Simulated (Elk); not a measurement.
The system is BAs.

```
As B
1.0
     0.00000    2.38850    2.38850
     2.38850    0.00000    2.38850
     2.38850    2.38850    0.00000
As B
1 1
Direct
  0.75000 0.75000 0.75000
  0.00000 0.00000 0.00000
```

Program: Elk 11.2.3 (patched build). Alike in all runs: potentials or basis APW+lo; cell as given; smearing fermi-dirac 0.05 eV; rgkmax 8.

Q: Order these runs on this cell by their band gap on the k mesh, lowest first.
A. level LDA; spin SOC, no magnetisation; k mesh 10 × 10 × 10; tasks [0, 21]; muffin-tin radii As 2.13, B 1.59 bohr
B. level TB-mBJ; spin off; k mesh 10 × 10 × 10; tasks [0, 21]; muffin-tin radii B 1.56, As 2.08 bohr
C. level LDA; spin off; k mesh 6 × 6 × 6; bands given to Wannier90 (first, last) [7, 9]; wannier projections As p; num wann 3; tasks [0]; muffin-tin radii B 1.59, As 2.13 bohr

A: A (1.06 eV), C (1.23 eV), B (1.75 eV).

Caveats: this is a model potential without an energy functional, so only levels have meaning (some runs); spin-orbit coupling enters by a second variation, which tends to give splittings of heavy p shells too low and no reliable volumes (some runs).

A k mesh can miss the band edges.

Not every run made on this cell is shown here.

Cost: 3 timed runs behind this (inputs of 2 atoms) took 25 to 93 s of wall time each, on 2 to 4 threads of Arm Neoverse V2. Of these: LDA band structure with spin-orbit coupling, 81 s on 4 threads; TB-mBJ band structure, 93 s on 2 threads. The times give a sense of scale, and aren't a controlled comparison. The hosts were shared with other jobs.
